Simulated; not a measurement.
# Li3ClO: the cell at several levels of theory

The task here is to estimate one member of a computed series from the others.

Code: an electronic-structure code. PAW datasets, plane waves, zero pressure. No spin polarisation and no zero-point or thermal motion.

**The cell**

Space group Pm-3m (No. 221), cubic; a = 3.908 Å in the conventional setting, 11.94 Å³ an atom. Around Li lie 2 O at 1.95 Å and 4 Cl at 2.76 Å; around Cl lie 12 Li at 2.76 Å; around O lie 6 Li at 1.95 Å.

As a file:

```cif
data_structure
_symmetry_space_group_name_H-M 'Pm-3m'
_symmetry_Int_Tables_number 221
_cell_length_a 3.9083
_cell_length_b 3.9083
_cell_length_c 3.9083
_cell_angle_alpha 90.000
_cell_angle_beta 90.000
_cell_angle_gamma 90.000
_cell_volume 59.70
loop_
_atom_site_label
_atom_site_type_symbol
_atom_site_symmetry_multiplicity
_atom_site_Wyckoff_symbol
_atom_site_fract_x
_atom_site_fract_y
_atom_site_fract_z
_atom_site_occupancy
Li1 Li 3 c 0.00000 0.50000 0.50000 1
Cl1 Cl 1 a 0.00000 0.00000 0.00000 1
O1 O 1 b 0.50000 0.50000 0.50000 1
```

Set-up of the first run:

Input file input.yaml:

```yaml
crystal:
  lattice:
    - [3.908337, 0.0, 0.0]
    - [0.0, 3.908337, 0.0]
    - [0.0, 0.0, 3.908337]
  atoms:
    - { symbol: Li, position: [0.0, 0.5, 0.5] }
    - { symbol: Li, position: [0.5, 0.0, 0.5] }
    - { symbol: Li, position: [0.5, 0.5, 0.0] }
    - { symbol: Cl, position: [0.0, 0.0, 0.0] }
    - { symbol: O, position: [0.5, 0.5, 0.5] }
kpoints:
  mp_grid: { grid: [6, 6, 6] }
hamiltonian:
  xc: pbe
scf:
  occupations: { method: fermi_dirac, width: 0.02 }
relax:
  f_tol: 0.005
  cell: {}
```

On the command line:

```console
$ dft run input.yaml --threads 4 --pin off --max-ram 5529MiB --backend cpu --events-out ev --progress --plain --runs-dir out
```

Among the steps run: Relaxing with PBE; r2SCAN: cell and atoms; PBEsol: cell and atoms; Relaxation with LDA.

One table of the session follows, with a row left open; its other results are not shown here.

It belongs to the step «The cells side by side». 

```
 level  a (Å)  volume (Å³/atom)
   PBE      ?                 ?
r2SCAN  3.849            11.404
PBEsol  3.840            11.326
   LDA  3.770            10.720
```

**Question.** Estimate the row for PBE.

The run gave: a (Å): 3.887; volume (Å³/atom): 11.742. In the column «a (Å)» it is the highest.

LDA gives the smallest cell and PBE the largest; they differ by 9.5 % in volume, a mean of 3.1 % in length.

Wall-clock times with 5 atoms in the input: PBE relaxation, 2 s; PBEsol relaxation, 2.1 s; LDA relaxation, 3.3 s; r2SCAN relaxation, 4.5 s. They ran on 4 threads of Intel Xeon Platinum 8375C (Ice Lake). Each time covers all that its run computed. The hosts were shared with other jobs. The program was a development build.
